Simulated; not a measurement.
The system is Ti2AlC.

```xyz
8
Lattice="3.0574 0.0000 0.0000 -1.5287 2.6478 0.0000 0.0000 0.0000 13.6860" Properties=species:S:1:pos:R:3 pbc="T T T"
Ti    0.0000    1.7652    5.6932
Ti    1.5287    0.8826   12.5362
Ti    1.5287    0.8826    7.9928
Ti    0.0000    1.7652    1.1498
Al    1.5287    0.8826    3.4215
Al    0.0000    1.7652   10.2645
C     0.0000    0.0000    6.8430
C     0.0000    0.0000    0.0000
```

The cell comes from a database or a generator and needn't be the stable form of this composition.

Base run:

* Program: an electronic-structure code
* Functional: PBEsol
* Potentials or basis: built-in PAW
* Cutoff: 420 eV (not typed: the program's choice for these potentials)
* k mesh: 10 × 10 × 2
* Occupations: fermi-dirac, width 0.05 eV
* Spin: no spin polarisation
* Hubbard terms: Ti d U = 1 eV

Its results: band gap on the k mesh none (metal or under the smearing width); pressure -2.4 GPa; largest force 0.262 eV/Å.

**Question.** The run is repeated on the same cell with these changes: hubbard terms from Ti d U = 1 eV to none; hubbard projectors from ortho-atomic (the default) to none. What comes out?

**Answer.** Band gap on the k mesh none (metal or under the smearing width); pressure -3.3 GPa; largest force 0.351 eV/Å.

Caveats: the PAW data sets come from PBE, with cores solved anew for the run's functional, which leaves a small shift of forces and pressure; the density of states is complete only up to the lowest level of the last band computed; U without spin polarisation on a metal has little footing (some runs); the U is typed as a test and isn't derived for this compound (some runs).

Of two timed runs behind this (inputs of 8 atoms), the shorter took 7.2 s of wall time and the longer 8.9 s, on 4 threads of Arm Neoverse V1. Launch command: `dft run input.yaml --threads 4 --pin off --max-ram 11264MiB --backend cpu --events-out ev --progress --plain --runs-dir out`. The hosts were shared, so the times are rough. The program was a development build.
